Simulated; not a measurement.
NaScSe2

```
Na Sc Se
1.0
     1.95955    1.13135    6.90267
    -1.95955    1.13135    6.90267
     0.00000   -2.26269    6.90267
Na Sc Se
1 1 2
Direct
  0.00000 0.00000 0.00000
  0.50000 0.50000 0.50000
  0.23958 0.23958 0.23958
  0.76042 0.76042 0.76042
```

Atom numbers follow the list: Na1, Sc2, Se3, Se4.

The cell is COD entry 7062019, as deposited and not checked against the literature; nothing was relaxed.

Methods: DFT, PBE, all-electron LAPW, scalar-relativistic; DFT, PBE, PAW with the program's default frozen-core files, scalar-relativistic; DFT, PBE, all-electron PAW with datasets made for the crystal, scalar-relativistic.

For LAPW: a Γ-centred 7×7×7 k mesh, Fermi–Dirac smearing of 0.02 eV, basis error target 1 meV/atom, no spin polarisation. PAW takes a cutoff of 420 eV at this cell. The crystal-made all-electron datasets (AE datasets) take a cutoff of 320 eV at this cell. The runs share mesh, smearing and spin set-up. Values come from LAPW unless marked.

```json
{
  "Pressure at this cell": "1.02 GPa",
  "Band gap": "1.27 eV, indirect from Γ to F (0.5, 0, 0.5)",
  "Largest force": "0.060 eV/Å on Se3",
  "Smallest direct gap on the path": "1.93 eV",
  "Löwdin charges (with 0.11 e of the cell spilling out of the atomic basis, so their sizes and signs hang on that basis)": "Na1 0.66, Sc2 0.85, Se3 -0.70 e",
  "Bader charges (from the PAW run)": "Na1 +0.84, Sc2 +1.73, Se3 -1.29 e",
  "Field gradients Vzz (crystal-made datasets)": "Na1 -0.26 (η = 0.00), Sc2 -0.03 (η = 0.00), Se3 -0.11 (η = 0.00) in 10²¹ V/m²",
  "Volume per atom": "22.95 Å³"
}
```

Timing: 3 timed runs behind this (inputs of 4 atoms) needed 35 to 63 s of wall time each, on one thread of Arm Neoverse V2. Launch command: `dft run input.yaml --threads 1 --pin off --max-ram 4096MiB --backend cpu --events-out ev --progress --plain --runs-dir out`. The hosts were shared, and the program was a development build.
